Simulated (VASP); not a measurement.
A run of VASP 6.6.1 is set up as follows.

Contents of INCAR:

```
SYSTEM = PtS
  PREC = Accurate
  ENCUT = 600
  EDIFF = 1E-7
  ISMEAR = 0
  SIGMA = 0.02
  LREAL = .False.
  LASPH = .True.
  NELM = 60
  ALGO = Normal
  ISIF = 3
  LWAVE = .False.
  LCHARG = .False.
  GGA = PE
  IVDW = 12
  IBRION = 2
  NSW = 90
  EDIFFG = -0.005
```

File KPOINTS:

```
regular mesh
0
Gamma
  10 10 6
  0 0 0
```

File POSCAR:

```
PtS
1.0
    3.4944617300      0.0000000000      0.0000000000
    0.0000000000      3.4944617300      0.0000000000
    0.0000000000      0.0000000000      6.1162938900
Pt S
2 2
Direct
    0.5000000000      0.0000000000      0.5000000000
    0.0000000000      0.5000000000      0.0000000000
    0.0000000000      0.0000000000      0.7500000000
    0.0000000000      0.0000000000      0.2500000000
```

Potentials or basis: VASP PAW PBE potentials, release 64 (Pt, S).

Command:

```sh
$ cat potpaw_PBE.64/Pt/POTCAR potpaw_PBE.64/S/POTCAR > POTCAR
$ mpirun -np 1 vasp_std > vasp.out
```

**Question.** What does it give for the space group after relaxing (to 0.05 Å)?

**Answer.** P4_2/mmc (No. 131).

**Question.** Estimate the relaxed volume.

**Answer.** 18.41 Å³/atom.

Final structure:
```cif
data_structure
_symmetry_space_group_name_H-M 'P 1'
_symmetry_Int_Tables_number 1
_cell_length_a 3.4712
_cell_length_b 3.4712
_cell_length_c 6.1114
_cell_angle_alpha 90.000
_cell_angle_beta 90.000
_cell_angle_gamma 90.000
_cell_volume 73.64
loop_
_atom_site_label
_atom_site_type_symbol
_atom_site_fract_x
_atom_site_fract_y
_atom_site_fract_z
_atom_site_occupancy
Pt1 Pt 0.50000 0.00000 0.50000 1
Pt2 Pt 0.00000 0.50000 0.00000 1
S1 S 0.00000 0.00000 0.75000 1
S2 S 0.00000 0.00000 0.25000 1
```

The PBE+D3(BJ) cell relaxation behind this (4 atoms in its input) took 5 min on one MPI rank of Intel Xeon Platinum 8488C (Sapphire Rapids). The host was shared, so the time is rough.
